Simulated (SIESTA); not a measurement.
**SrNbO3 under changes of volume**

One of the cells (13.750 Å³/atom); the others are scaled copies at fixed shape and fractional positions:

```xyz
5
Lattice="4.0966 0.0000 0.0000 0.0000 4.0966 0.0000 0.0000 0.0000 4.0966" Properties=species:S:1:pos:R:3 pbc="T T T"
Nb    0.0000    0.0000    0.0000
Sr    2.0483    2.0483    2.0483
O     2.0483    0.0000    0.0000
O     0.0000    0.0000    2.0483
O     0.0000    2.0483    0.0000
```

The cell comes from a database or a generator and needn't be the stable form of this composition.

- Program: SIESTA 5.4.2
- Functional: PBEsol
- Potentials or basis: PseudoDojo 0.4 standard (PBEsol files)
- Basis: DZP (energy shift 0.003 Ry; two zetas on semicore shells; d shell added on Sr)
- Grid cutoff: 800 Ry
- Energy shift: 0.003 Ry
- k mesh: 7 × 7 × 7
- Occupations: fermi-dirac, width 0.05 eV
- Spin: no spin polarisation

| volume (Å³/atom) | energy over the lowest point (meV/atom) | pressure (GPa) |
| --- | --- | --- |
| 12.672 | 14.86 | 8.8 |
| 12.942 | 3.86 | 4.4 |
| 13.211 | 0.00 | 0.3 |
| 13.750 | 10.79 | -6.5 |
| 14.020 | ? | ? |
| 14.290 | 42.62 | -12.1 |

**Question.** What does the run at 14.020 Å³/atom give?

**Answer.** Energy over the lowest point 24.40 meV/atom; pressure -9.5 GPa.

Worked out: A Birch-Murnaghan fit of order 3 (a polynomial in V^(-2/3)) to the other rows has its minimum at 13.24 Å³/atom with B0 = V·E''(V) = 185 GPa and B' = 4.0. It gives 24.34 meV/atom at 14.020 Å³/atom, against the run's 24.40, and -dE/dV = -9.5 GPa, against -9.5.

Energies are extrapolated to zero smearing.

Caveats: the basis of atomic orbitals isn't converged, which shifts pressures, moduli and gaps; an odd number of electrons without spin polarisation forces a metal; a magnetic or distorted state may lie lower.

Run times: 6 timed runs behind this (PBEsol single point; inputs of 5 atoms) took 1.9 to 2.3 min of wall time each (median 2 min), on one thread of Arm Neoverse V1. Launch command of the longest: `siesta < SrNbO3.fdf > SrNbO3.out 2>&1`. The hosts were shared, so the times are rough.
